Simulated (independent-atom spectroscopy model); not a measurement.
Calculated thin-foil intensities (RBEB ionisation, xraylib yields and rates) for an ideal detector. Only a fixed set of main lines is modelled (Kα, Kβ; from Sc Lℓ, Lη, Lα, Lβ1-4,6,15, Lγ1-3; from Gd Mα and Mβ, which are rough), and Siegbahn partners within 80 eV are merged at their weighted mean. Lines under 0.5 % are left out. Conditions: 120 keV beam, spectrum up to 10 keV.

Q: Every element of the compound shows at least one peak. Which elements are present, and in what ratio?

```
energy (keV)  relative intensity
       1.686                 2.2
       1.762                0.81
       1.922                55.8
       1.996                23.8
       2.068                 3.5
       2.270                85.7
       2.307               100.0
       2.362                44.9
       2.464                 6.2
       8.953                 2.5
```

In this model the signal per atom, relative to the largest, is 0.651 for the peak at 1.922, 1.00 for the peak at 2.270, 0.583 for the peak at 2.307.

A: YTlS₂. Assignments: 1.686 Y Lℓ, 1.762 Y Lη, 1.922 Y Lα1,2, 1.996 Y Lβ1, 2.068 Y Lβ3,4, 2.270 Tl Mα1,2, 2.307 S Kα1,2, 2.362 Tl Mβ, 2.464 S Kβ1,3, 8.953 Tl Lℓ. Intensity over signal per atom gives Y 55.8/0.651 ≈ 86, Tl 85.7/1.00 ≈ 86, S 100.0/0.583 ≈ 170, in the ratio 1 : 1 : 2.
